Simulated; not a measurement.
The system is CrWN2.

```
W Cr N
1.0
     1.42846    0.82472    5.32955
    -1.42846    0.82472    5.32955
     0.00000   -1.64944    5.32955
W Cr N
1 1 2
Direct
  0.00161 0.00161 0.00161
  0.16791 0.16791 0.16791
  0.75263 0.75263 0.75263
  0.58305 0.58305 0.58305
```

The cell comes from a database or a generator and needn't be the stable form of this composition.

```yaml
Program: an electronic-structure code
Task: single point
Functional: PBE
Potentials_or_basis: built-in PAW
Cutoff: "420 eV (not typed: the program's choice for these potentials)"
k_mesh: 11 × 11 × 11
Occupations: fermi-dirac, width 0.05 eV
Spin: collinear spin, ferromagnetic start
Starting_moments: "[0.0, 3.0, 0.0, 0.0] μB"
```

On this cell: pressure 3.1 GPa; largest force 0.290 eV/Å; net moment 1.81 μB per cell; site moments W +0.03; Cr +1.53; N -0.00, +0.01 μB; band gap on the k mesh none (metal or under the smearing width).

The same run follows on a disturbed copy (atoms moved at random, drawn with an rms of 0.05 Å):

```xyz
4
Lattice="1.4285 0.8247 5.3295 -1.4285 0.8247 5.3295 0.0000 -1.6494 5.3295" Properties=species:S:1:pos:R:3 pbc="T T T"
W    -0.0130   -0.0097    0.0135
Cr   -0.0777   -0.0277    2.7052
N    -0.0062   -0.0435   12.0459
N    -0.0053    0.0081    9.2849
```

Task: What does the disturbed cell give?

Result: The energy (extrapolated to zero smearing) moves by +12.5 meV/atom; pressure 3.2 GPa; largest force 0.818 eV/Å; net moment 1.95 μB per cell; site moments W +0.02; Cr +1.59; N +0.00, +0.01 μB; band gap on the k mesh none (metal or under the smearing width).

Forces on the atoms (eV/Å):
```
W   -0.031 -0.164 -0.018
Cr   0.465  0.043 -0.562
N   -0.256  0.355 -0.183
N   -0.178 -0.235  0.763
```

Stress tensor (GPa, compression positive):
```
 6.80 -0.21 -0.46
-0.21  5.13  0.29
-0.46  0.29 -2.38
```

Caveats: a cell with one magnetic atom can't hold antiferromagnetic order, which such compounds often take.

Cost: of two timed runs behind this (PBE single point; inputs of 4 atoms), the shorter took 43 s of wall time and the longer 2.9 min, on 2 threads of Intel Xeon at 2.7 GHz. Launch command: `dft run input.yaml --threads 2 --pin off --max-ram 5120MiB --backend cpu --events-out ev --progress --plain --runs-dir out`. The hosts were shared, and the program was a development build.
